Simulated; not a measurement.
Structure: PtCl2 (R-3m) from a database structure, at its r2SCAN+rVV10 minimum. The symmetry is R-3m (No. 166, trigonal); conventional cell a = 13.025 Å, c = 8.589 Å, 23.37 Å³ an atom. Pt is surrounded by 4 Cl at 2.31–2.32 Å; Cl is surrounded by 2 Pt at 2.31 Å; Cl is surrounded by 2 Pt at 2.32 Å.

```cif
data_structure
_symmetry_space_group_name_H-M 'R-3m:H'
_symmetry_Int_Tables_number 166
_cell_length_a 13.0253
_cell_length_b 13.0253
_cell_length_c 8.5892
_cell_angle_alpha 90.000
_cell_angle_beta 90.000
_cell_angle_gamma 120.000
_cell_volume 1262.00
loop_
_atom_site_label
_atom_site_type_symbol
_atom_site_symmetry_multiplicity
_atom_site_Wyckoff_symbol
_atom_site_fract_x
_atom_site_fract_y
_atom_site_fract_z
_atom_site_occupancy
Pt1 Pt 18 h 0.08540 0.17080 0.83855 1
Cl1 Cl 18 f 0.91612 0.58278 0.33333 1
Cl2 Cl 18 h 0.08390 0.91610 0.31403 1
```

4 runs of a plane-wave code on this cell differ in the functional (and in the settings that go with it). Levels are in eV from each run's valence top; v1 is the last filled band, c1 the first empty one.

Run A, mean stress +0.8 GPa (compression positive):

| point | v4 | v3 | v2 | v1 | c1 | c2 |
| --- | --- | --- | --- | --- | --- | --- |
| Γ | -0.32 | -0.03 | -0.03 | 0.00 | 3.05 | 3.21 |
| L | -0.40 | -0.37 | -0.08 | -0.05 | 3.09 | 3.20 |
| T | -0.50 | -0.39 | -0.02 | -0.02 | 3.01 | 3.57 |
| P₀ | -0.46 | -0.34 | -0.07 | -0.07 | 3.19 | 3.35 |
| F | -0.51 | -0.28 | -0.07 | -0.02 | 3.23 | 3.28 |

Run B, mean stress +0.9 GPa (compression positive):

| point | v4 | v3 | v2 | v1 | c1 | c2 |
| --- | --- | --- | --- | --- | --- | --- |
| Γ | -0.33 | -0.03 | -0.03 | 0.00 | 3.81 | 3.98 |
| L | -0.41 | -0.37 | -0.08 | -0.05 | 3.86 | 3.96 |
| T | -0.50 | -0.40 | -0.02 | -0.02 | 3.78 | 4.34 |
| P₀ | -0.47 | -0.35 | -0.07 | -0.07 | 3.96 | 4.12 |
| F | -0.52 | -0.29 | -0.07 | -0.02 | 4.00 | 4.05 |

Run C, mean stress +1.1 GPa (compression positive):

| point | v4 | v3 | v2 | v1 | c1 | c2 |
| --- | --- | --- | --- | --- | --- | --- |
| Γ | -0.32 | -0.05 | -0.05 | 0.00 | 1.93 | 2.04 |
| L | -0.38 | -0.36 | -0.09 | -0.08 | 1.93 | 2.02 |
| T | -0.44 | -0.34 | -0.06 | -0.06 | 1.85 | 2.34 |
| P₀ | -0.44 | -0.30 | -0.10 | -0.10 | 2.02 | 2.16 |
| F | -0.45 | -0.26 | -0.08 | -0.06 | 2.05 | 2.10 |

Run D, mean stress +2.8 GPa (compression positive):

| point | v4 | v3 | v2 | v1 | c1 | c2 |
| --- | --- | --- | --- | --- | --- | --- |
| Γ | -0.32 | -0.06 | -0.06 | 0.00 | 1.62 | 1.71 |
| L | -0.38 | -0.38 | -0.10 | -0.09 | 1.62 | 1.69 |
| T | -0.45 | -0.34 | -0.07 | -0.07 | 1.54 | 2.00 |
| P₀ | -0.45 | -0.30 | -0.11 | -0.11 | 1.71 | 1.83 |
| F | -0.45 | -0.27 | -0.08 | -0.07 | 1.74 | 1.78 |

**Question.** Match the runs to PBE, r2SCAN, HSE06, PBE0.

**Answer.** A is HSE06, B is PBE0, C is r2SCAN, D is PBE. In order of the gap: PBE 1.54, r2SCAN 1.85, HSE06 3.01, PBE0 3.78 eV.

Calculated for a static, non-magnetic cell.

Spin-orbit coupling is left out, which matters wherever the heavy atoms make up the band edges.

The stress of a hybrid is loosely converged in these runs.

The meshes of the hybrids are coarse, so their gaps aren't converged to the digits shown.

Time and hardware: 6 timed runs behind this (inputs of 18 atoms) took 3.8 to 27 s of wall time each (median 17 s), on one NVIDIA H100 GPU, with 4 threads of AMD EPYC 7R13 (Zen 3). Of these: r2SCAN single point, 3.8 s; PBE band structure, 4.2 s; r2SCAN+rVV10 relaxation, 20 s; PBE0 single point, 22 s; HSE06 single point, 27 s. Each time covers all that its run computed. The hosts were shared, and the program was a development build.
